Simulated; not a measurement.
Crystal: TaRu.

```
CELL_PARAMETERS angstrom
3.18700 0.00000 0.00000
0.00000 3.18700 0.00000
0.00000 0.00000 3.18700
ATOMIC_POSITIONS crystal
Ta 0.50000 0.50000 0.50000
Ru 0.00000 0.00000 0.00000
```

| Property | Result |
| --- | --- |
| Program | unnamed code |
| Task | relaxation of cell and atoms |
| Functional | RPBE |
| Dispersion | D3(BJ) |
| Potentials or basis | built-in PAW |
| Cutoff | 420 eV (not typed: the program's choice for these potentials) |
| k mesh | 8 × 8 × 8 |
| Occupations | fermi-dirac, width 0.05 eV |
| Spin | no spin polarisation |

At the start: volume 16.19 Å³/atom.

Task: How do energy, volume and symmetry change on relaxing?

Result: It ends after 5 steps and the volume is 13.87 Å³/atom (-14.3 %); space group Pm-3m (No. 221, to 0.05 Å).

Step by step:
| step | energy change (eV) | largest force (eV/Å) | volume (Å³) |
| --- | --- | --- | --- |
| 1 | 0.0000 | 0.0000 | 32.37 |
| 2 | -0.6741 | 0.0000 | 27.86 |
| 3 | -0.6748 | 0.0000 | 27.71 |
| 4 | -0.6748 | 0.0000 | 27.74 |
| 5 | -0.6719 | 0.0000 | 27.74 |

Final structure:
```cif
data_structure
_symmetry_space_group_name_H-M 'P 1'
_symmetry_Int_Tables_number 1
_cell_length_a 3.0273
_cell_length_b 3.0273
_cell_length_c 3.0273
_cell_angle_alpha 90.000
_cell_angle_beta 90.000
_cell_angle_gamma 90.000
_cell_volume 27.74
loop_
_atom_site_label
_atom_site_type_symbol
_atom_site_fract_x
_atom_site_fract_y
_atom_site_fract_z
_atom_site_occupancy
Ta1 Ta 0.50000 0.50000 0.50000 1
Ru1 Ru 0.00000 0.00000 0.00000 1
```

Caveat: the plane-wave basis is chosen anew once the cell has moved, so the energies of steps on either side of that aren't comparable; the volume moved by -14 % from the deposited cell, more than functionals usually miss; pairwise dispersion overbinds metals, which lowers pressure and volume; the PAW data sets come from PBE, with cores solved anew for the run's functional, which leaves a small shift of forces and pressure.

Cost: the RPBE+D3(BJ) cell relaxation behind this (2 atoms in its input) took 6.4 s of wall time on 2 threads of Arm Neoverse N1, with a peak memory of 0.38 GiB. Command: `dft run input.yaml --threads 2 --pin off --max-ram 5632MiB --backend cpu --events-out ev --progress --plain --runs-dir out`. The host was shared, and the program was a development build.
